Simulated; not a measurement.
A crystal relaxed with r2SCAN has space group R-3m:H (No. 166) and a = 5.633 Å, c = 12.075 Å.

```
atom  site       x       y       z
   B   18h  0.0014  0.5007  0.3071
   B   18h  0.1175  0.5587  0.5528
  Xx    6c  0.3333  0.6667  0.2764
  Xx    3b  0.3333  0.6667  0.1667
```

r2SCAN gives an indirect gap of 1.78 eV, from k = (-0.013, -0.013, 0.323) to k = (-0.109, -0.109, 0.432); the least direct gap is 1.83 eV at L. The HSE06 gap is indirect, 2.52 eV (k = (-0.013, -0.013, 0.323) to k = (-0.109, -0.109, 0.432)), below the direct gap of 2.55 eV at L. With PBE0 the valence top lies at k = (-0.013, -0.013, 0.323) and the conduction bottom at k = (-0.109, -0.109, 0.432), 3.24 eV higher; the smallest vertical gap, at L, is 3.27 eV. Meshes: r2SCAN 6×6×6, HSE06 4×4×4, PBE0 4×4×4. r2SCAN's ε∞ is 7.3 along x and y, 8.9 along z.

Question: Which element is Xx?
A. Pb
B. Ge
C. C
D. Si

Answer: C. Xx is C: B₄C (R-3m) from a database structure. B is surrounded by 1 C at 1.66 Å and 5 B at 1.75–1.79 Å; B is surrounded by 6 B at 1.71–1.82 Å; C is surrounded by 1 C at 1.33 Å and 3 B at 1.66 Å; C is surrounded by 2 C at 1.33 Å.

Calculated for a static, non-magnetic cell.

Where an edge lies off the special points, it is a point of the mesh or the k point where a search put PBE's edge or least direct gap, reused for the other functionals, whose own edges may lie a little apart.

Coordinates of k points refer to the reciprocal vectors of the primitive cell of the runs.

The meshes of the hybrids are coarse, so their gaps aren't converged to the digits shown.

For a response run the program warns that the ground state's bands aren't all converged, so ε∞ carries an extra error.

Cost: 7 timed runs behind this (inputs of 15 atoms) needed 13 to 65 s of wall time each (median 21 s), on one NVIDIA H100 GPU, with 2 threads of AMD EPYC 7R13 (Zen 3). For example: PBE band structure, 13 s; PBE relaxation, 15 s; r2SCAN single point, 16 s; r2SCAN relaxation, 21 s; PBE0 single point, 57 s; HSE06 single point, 57 s. This isn't a like-for-like benchmark. The hosts were shared, so the times are rough. The program was a development build.
